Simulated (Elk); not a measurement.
# CdSe (Cadmoselite) (P6_3mc) in Elk: a series of runs, part 2 of 2

Elk 11.2.3 (patched build). Earlier steps stand in the parts before.

**3. Band structure, LDA**

elk.in

```
tasks
  0
  21

xctype
  3

rgkmax
  8.0

gmaxvr
  14.0

lmaxapw
  10

lmaxo
  10

nrmtscf
  1.5

nempty
  8

epspot
  1e-06

epsengy
  1e-05

maxscl
  120

stype
  3

swidth
  0.001837466

tforce
  .true.

plot1d
  8 80
  0.0 0.0 0.0
  0.5 0.0 0.0
  0.3333333333 0.3333333333 0.0
  0.0 0.0 0.0
  0.0 0.0 0.5
  0.5 0.0 0.5
  0.3333333333 0.3333333333 0.5
  0.0 0.0 0.5

sppath
  './'

avec
  8.12582233589 0.00000000000 0.00000000000
  -4.06291116795 7.03716856957 0.00000000000
  0.00000000000 0.00000000000 13.26587739487

atoms
  2
  'Cd.in'
  2
  0.6666666667 0.3333333333 0.5000000000   0.000 0.000 0.000
  0.3333333333 0.6666666667 0.0000000000   0.000 0.000 0.000
  'Se.in'
  2
  0.6666666667 0.3333333333 0.8850000000   0.000 0.000 0.000
  0.3333333333 0.6666666667 0.3850000000   0.000 0.000 0.000

ngridk
  7 7 4
```

Cd.in

```
 'Cd'                                       : spsymb
 'cadmium'                                  : spname
  -48.0000                                  : spzn
   204912.7176                              : spmass
  0.288675E-06    2.4000    41.8471    600    : rminsp, rmt, rmaxsp, nrmt
  15                                        : nstsp
   1   0   1   2.00000  T                   : nsp, lsp, ksp, occsp, spcore
   2   0   1   2.00000  T
   2   1   1   2.00000  T
   2   1   2   4.00000  T
   3   0   1   2.00000  T
   3   1   1   2.00000  T
   3   1   2   4.00000  T
   3   2   2   4.00000  T
   3   2   3   6.00000  T
   4   0   1   2.00000  T
   4   1   1   2.00000  F
   4   1   2   4.00000  F
   4   2   2   4.00000  F
   4   2   3   6.00000  F
   5   0   1   2.00000  F
   1                                        : apword
    0.1500   0  F                           : apwe0, apwdm, apwve
   0                                        : nlx
   5                                        : nlorb
   0   2                                    : lorbl, lorbord
    0.1500   0  F                           : lorbe0, lorbdm, lorbve
    0.1500   1  F
   1   2                                    : lorbl, lorbord
    0.1500   0  F                           : lorbe0, lorbdm, lorbve
    0.1500   1  F
   2   2                                    : lorbl, lorbord
    0.1500   0  F                           : lorbe0, lorbdm, lorbve
    0.1500   1  F
   1   2                                    : lorbl, lorbord
    0.1500   0  F                           : lorbe0, lorbdm, lorbve
   -2.3934   0  T
   2   2                                    : lorbl, lorbord
    0.1500   0  F                           : lorbe0, lorbdm, lorbve
   -0.4270   0  T
```

Se.in

```
 'Se'                                       : spsymb
 'selenium'                                 : spname
  -34.0000                                  : spzn
   143935.2749                              : spmass
  0.342997E-06    2.2200    37.1314    500    : rminsp, rmt, rmaxsp, nrmt
  12                                        : nstsp
   1   0   1   2.00000  T                   : nsp, lsp, ksp, occsp, spcore
   2   0   1   2.00000  T
   2   1   1   2.00000  T
   2   1   2   4.00000  T
   3   0   1   2.00000  T
   3   1   1   2.00000  T
   3   1   2   4.00000  T
   3   2   2   4.00000  F
   3   2   3   6.00000  F
   4   0   1   2.00000  F
   4   1   1   2.00000  F
   4   1   2   2.00000  F
   1                                        : apword
    0.1500   0  F                           : apwe0, apwdm, apwve
   0                                        : nlx
   5                                        : nlorb
   0   2                                    : lorbl, lorbord
    0.1500   0  F                           : lorbe0, lorbdm, lorbve
    0.1500   1  F
   1   2                                    : lorbl, lorbord
    0.1500   0  F                           : lorbe0, lorbdm, lorbve
    0.1500   1  F
   2   2                                    : lorbl, lorbord
    0.1500   0  F                           : lorbe0, lorbdm, lorbve
    0.1500   1  F
   2   2                                    : lorbl, lorbord
    0.1500   0  F                           : lorbe0, lorbdm, lorbve
   -1.9444   0  T
   0   2                                    : lorbl, lorbord
    0.1500   0  F                           : lorbe0, lorbdm, lorbve
   -0.6402   0  T
```

Potentials or basis: APW+lo.

Launch:

```bash
OMP_NUM_THREADS=4 elk
```

INFO.OUT:

```text
┌─────────────────────────┐
│ Elk code version 11.2.3 │
└─────────────────────────┘

All units are atomic (Hartree, Bohr, etc.)

┌─────────────────────────────────────────────────┐
│ Ground-state run starting from atomic densities │
└─────────────────────────────────────────────────┘

Lattice vectors :
   8.125822336       0.000000000       0.000000000
  -4.062911168       7.037168570       0.000000000
   0.000000000       0.000000000       13.26587739

Reciprocal lattice vectors :
  0.7732368550      0.4464285064      -0.000000000
   0.000000000      0.8928570127       0.000000000
   0.000000000      -0.000000000      0.4736351106

Unit cell volume      :    758.5797691
Brillouin zone volume :   0.3269929196

Muffin-tin inner radius fraction :   0.1000000000E-01

Nuclei treated as point charges

Species : 1 (Cd)
 parameters loaded from : Cd.in
 name : cadmium
 nuclear charge    :   -48.00000000
 electronic charge :    48.00000000
 atomic mass :    204912.7176
 muffin-tin radius :    2.400000000
 number of radial points in muffin-tin :    897
 inner part over the whole radius :   0.9916547082E-02
 number on inner part of muffin-tin    :    644
 approximate nuclear radius :   0.8708852602E-04
[... 228 lines left out ...]
Absolute change in total energy (target)   :   0.1970438461E-05 (  0.1000000000E-04)

Convergence targets achieved

┌──────────────────┐
│ Loop number : 18 │
└──────────────────┘

Energies :
 Fermi                       :     0.11366819887276
 sum of occupied eigenvalues :     -9532.5621055632
 electron kinetic            :      16688.782467968
 core electron kinetic       :      15897.308470995
 Coulomb                     :     -32256.012341654
 Coulomb potential           :     -25599.628082797
 nuclear-nuclear             :     -1605.5548196491
 electron-nuclear            :     -35731.455758419
 Madelung                    :     -19456.198300256
 xc potential                :     -621.71649073416
 exchange                    :     -453.71636809788
 correlation                 :     -15.311136095304
 electron entropic           :    -0.56576896730189E-05
 total energy                :     -16036.257383537
[... 10 lines left out ...]
 core                        :    96.00000000
 valence                     :    68.00000000
 interstitial                :    7.581652930
 muffin-tins (core leakage)
  species : 1 (Cd)
   atom 1                    :    46.22602882     (  0.7173819224E-03)
   atom 2                    :    46.22602882     (  0.7173819224E-03)
  species : 2 (Se)
   atom 1                    :    31.98314472     (  0.1930569556E-03)
   atom 2                    :    31.98314472     (  0.1930569556E-03)
 total in muffin-tins        :    156.4183471
 total calculated charge     :    163.9981858
 total charge                :    164.0000000
 error                       :   0.1814227910E-02

┌──────────────────────────────┐
│ Self-consistent loop stopped │
└──────────────────────────────┘

Warning : core states of species 1 leak from the muffin-tin :   0.7173819224E-03

Warning : core states of species 2 leak from the muffin-tin :   0.1930569556E-03

Wrote STATE.OUT

Forces :
 species :    1 (Cd)
  atom :    1
   Hellmann-Feynman          :     0.00000000   -0.00000000   -0.03907173
   IBS                       :    -0.00000000    0.00000000    0.04412135
   total force               :    -0.00000000    0.00000000    0.00504962
   total magnitude           :     0.00504962
  atom :    2
   Hellmann-Feynman          :    -0.00000000    0.00000000   -0.03907173
   IBS                       :     0.00000000   -0.00000000    0.04412135
   total force               :    -0.00000000   -0.00000000    0.00504962
   total magnitude           :     0.00504962
 species :    2 (Se)
  atom :    1
   Hellmann-Feynman          :    -0.00000000   -0.00000000   -0.07146608
   IBS                       :     0.00000000    0.00000000    0.06641646
   total force               :     0.00000000    0.00000000   -0.00504962
   total magnitude           :     0.00504962
  atom :    2
   Hellmann-Feynman          :     0.00000000    0.00000000   -0.07146608
   IBS                       :    -0.00000000   -0.00000000    0.06641646
   total force               :    -0.00000000   -0.00000000   -0.00504962
   total magnitude           :     0.00504962
```

stdout:

```text
┌─────────────────────────────────┐
│ Elk code version 11.2.3 started │
└─────────────────────────────────┘

┌──────────────────┐
│ Current task : 0 │
└──────────────────┘

Info(findsymcrys): atomic basis shift (lattice) :
  0.3333333333      0.6666666667      0.5000000000
See GEOMETRY.OUT for new atomic positions

┌───────────────────┐
│ Current task : 21 │
└───────────────────┘

Info(bandstr):
 Band structure plot written to BAND_Sss_Aaaaa.OUT
 for all species and atoms

 Columns in the file are :
  distance, eigenvalue, total atomic character, l character (l = 0...3)

 Fermi energy is at zero in plot

 Vertex location lines written to BANDLINES.OUT

┌──────────────────┐
│ Elk code stopped │
└──────────────────┘
```

Results:

```yaml
Free_energy: -436368.7936 eV
Largest_force: 0.260 eV/Å
Band_gap_on_the_k_mesh: 0.43 eV, direct
Band_gap_along_the_path: 0.43 eV, direct
```

Forces in eV/Å, atoms in the order of the input:
```
Cd   0.000  0.000  0.260
Cd   0.000  0.000  0.260
Se   0.000  0.000 -0.260
Se   0.000  0.000 -0.260
```

Levels at the corners of the path, in eV from the valence-band top:
| point | band 30 | band 31 | band 32 | band 33 | band 34 | band 35 | band 36 | band 37 | band 38 | band 39 |
| --- | --- | --- | --- | --- | --- | --- | --- | --- | --- | --- |
| Γ | -0.73 | -0.73 | -0.01 | 0.00 | 0.00 | 0.43 | 1.90 | 5.75 | 5.75 | 6.01 |
| M | -3.80 | -2.61 | -1.88 | -1.27 | -0.85 | 3.04 | 3.13 | 4.65 | 5.97 | 6.55 |
| K | -3.94 | -3.13 | -1.82 | -1.82 | -1.81 | 4.21 | 4.66 | 4.66 | 6.87 | 6.92 |
| Γ | -0.73 | -0.73 | -0.01 | 0.00 | 0.00 | 0.43 | 1.90 | 5.75 | 5.75 | 6.01 |
| A | -2.65 | -0.38 | -0.38 | -0.38 | -0.38 | 2.12 | 2.12 | 5.64 | 5.64 | 6.14 |
| L | -4.32 | -1.40 | -1.40 | -1.31 | -1.31 | 2.79 | 2.79 | 4.64 | 4.64 | 7.54 |
| H | -4.22 | -2.54 | -2.54 | -1.07 | -1.07 | 3.62 | 3.62 | 5.74 | 5.74 | 6.07 |
| A | -2.65 | -0.38 | -0.38 | -0.38 | -0.38 | 2.12 | 2.12 | 5.64 | 5.64 | 6.14 |

Caveat: some core charge leaks from the spheres.

**4. Band structure, TB-mBJ**

Edit elk.in of step 3 so:

```diff
@@ -5,3 +5,3 @@
 xctype
-  3
+  100 208 12
 
@@ -25,5 +25,2 @@
 
-epspot
-  1e-06
-
 epsengy
@@ -40,3 +37,9 @@
 
-tforce
+mixtype
+  1
+
+beta0
+  0.15
+
+metagga
   .true.
```

Cd.in is that of step 3.

Se.in is that of step 3.

Launch:

```bash
OMP_NUM_THREADS=4 elk
```

It converged, with:

```yaml
Band_gap_on_the_k_mesh: 2.14 eV, direct
Band_gap_along_the_path: 2.14 eV, direct
```

Levels at the corners of the path, in eV from the valence-band top:
```tsv
point	band 31	band 32	band 33	band 34	band 35	band 36	band 37	band 38
Γ	-0.63	-0.02	0.00	0.00	2.14	3.31	6.76	6.76
M	-2.28	-1.65	-1.08	-0.73	4.27	4.28	5.59	7.12
K	-2.73	-1.59	-1.59	-1.58	5.23	5.68	5.68	7.74
Γ	-0.63	-0.02	0.00	0.00	2.14	3.31	6.76	6.76
A	-0.32	-0.32	-0.32	-0.32	3.52	3.52	6.73	6.73
L	-1.22	-1.22	-1.15	-1.15	4.06	4.06	5.60	5.60
H	-2.20	-2.20	-0.95	-0.95	4.80	4.80	6.73	6.73
A	-0.32	-0.32	-0.32	-0.32	3.52	3.52	6.73	6.73
```

Caveat: this is a model potential without an energy functional, so only levels have meaning; some core charge leaks from the spheres.

**5. The runs side by side**

```csv
level,epspot,tforce,mixtype,beta0,metagga,gap on the mesh (eV),largest force (eV/Å)
PBEsol,1e-06,yes,-,-,-,0.57,0.27
LDA,1e-06,yes,-,-,-,0.43,0.26
TB-mBJ,-,-,1,0.15,yes,2.14,-
```

Alike in all rows: task band structure; potentials or basis APW+lo; no spin polarisation; cell as given; k mesh 7 × 7 × 4; smearing fermi-dirac 0.05 eV; rgkmax 8.

On the cell as given the gap runs from 0.43 eV (LDA) to 2.14 eV (TB-mBJ).

Caveats: some core charge leaks from the spheres; forces at this basis size can be off by some per cent (some runs); this is a model potential without an energy functional, so only levels have meaning (some runs).

Compare energies only between runs with the same functional and basis.

**6. Comparison with measurements**

Step 2. A measured gap of CdSe is 1.841 eV (2 K; a printed reference work, data compilation); the calculated 0.57 eV misses it by -1.27 eV. So large a miss can be the level of theory's own, or it may mean another phase, state or a wrong row. Spin-orbit coupling on Cd, Se is left out. The value is that of PBEsol, without temperature or zero-point motion. Semilocal functionals fall short of measured gaps as a rule.

Step 3. Measured gap of CdSe: 1.841 eV (2 K; a printed reference work, data compilation). This calculation gives 0.43 eV (-1.41 eV). So large a miss can be the level of theory's own, or it may mean another phase, state or a wrong row. Spin-orbit coupling on Cd, Se is left out. The value is that of LDA, without temperature or zero-point motion. Semilocal functionals fall short of measured gaps as a rule.

Step 4. Against the measured gap of CdSe, 1.841 eV (2 K; a printed reference work, data compilation), the calculated 2.14 eV is off by +0.30 eV. Spin-orbit coupling on Cd, Se is left out. The value is that of TB-mBJ, without temperature or zero-point motion.
